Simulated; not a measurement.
The system is WO3.

```
W O
1.0
     7.29800    0.00000    0.00000
    -3.64900    6.32025    0.00000
     0.00000    0.00000    3.89900
W O
3 9
Direct
  0.00000 0.50000 0.00000
  0.50000 0.50000 0.00000
  0.50000 0.00000 0.00000
  0.42400 0.21200 0.00000
  0.21200 0.78800 0.00000
  0.78800 0.57600 0.00000
  0.57600 0.78800 0.00000
  0.78800 0.21200 0.00000
  0.21200 0.42400 0.00000
  0.00000 0.50000 0.50000
  0.50000 0.50000 0.50000
  0.50000 0.00000 0.50000
```

* Program: an electronic-structure code
* Task: relaxation of cell and atoms
* Functional: PBEsol
* Potentials or basis: built-in PAW
* Cutoff: 420 eV (not typed: the program's choice for these potentials)
* k mesh: 3 × 3 × 5
* Occupations: fermi-dirac, width 0.05 eV
* Spin: no spin polarisation
* Hubbard terms: W d U = 6 eV

At the start: volume 14.99 Å³/atom.

Q: Where does the relaxation end?

A: It ends after 6 steps; space group P6/mmm (No. 191, to 0.05 Å).

The path:
```tsv
step	energy change (eV)	largest force (eV/Å)	volume (Å³)
1	0.0000	0.0874	179.84
2	-0.2678	0.0598	179.76
3	-0.2685	0.0036	179.83
4	-0.2731	0.0037	179.83
5	-0.2731	0.0004	179.85
6	-0.2729	0.0004	179.85
```

Final structure:
```
W O
1.0
     7.39157    0.00000    0.00000
    -3.69579    6.40129    0.00000
     0.00000    0.00000    3.80101
W O
3 9
Cartesian
  -1.8479 3.2006 0.0000
  1.8479 3.2006 0.0000
  3.6958 0.0000 0.0000
  2.3764 1.3720 0.0000
  -1.3194 5.0293 0.0000
  3.6958 3.6572 0.0000
  1.3194 5.0293 0.0000
  5.0151 1.3720 0.0000
  0.0000 2.7441 0.0000
  -1.8479 3.2006 1.9005
  1.8479 3.2006 1.9005
  3.6958 0.0000 1.9005
```

Caveat: the plane-wave basis is chosen anew once the cell has moved, so the energies of steps on either side of that aren't comparable; the pressure holds a Pulay correction of +0.6 GPa for the finite cutoff; the PAW data sets come from PBE, with cores solved anew for the run's functional, which leaves a small shift of forces and pressure.

Timing: a run of the PBEsol+U cell relaxation behind this (12 atoms in its input) needed 18 s of wall time on 4 threads of Arm Neoverse V1, with a peak memory of 0.61 GiB. Command: `dft run input.yaml --threads 4 --pin off --max-ram 11264MiB --backend cpu --events-out ev --progress --plain --runs-dir out`. The host was shared with other jobs. The program was a development build.
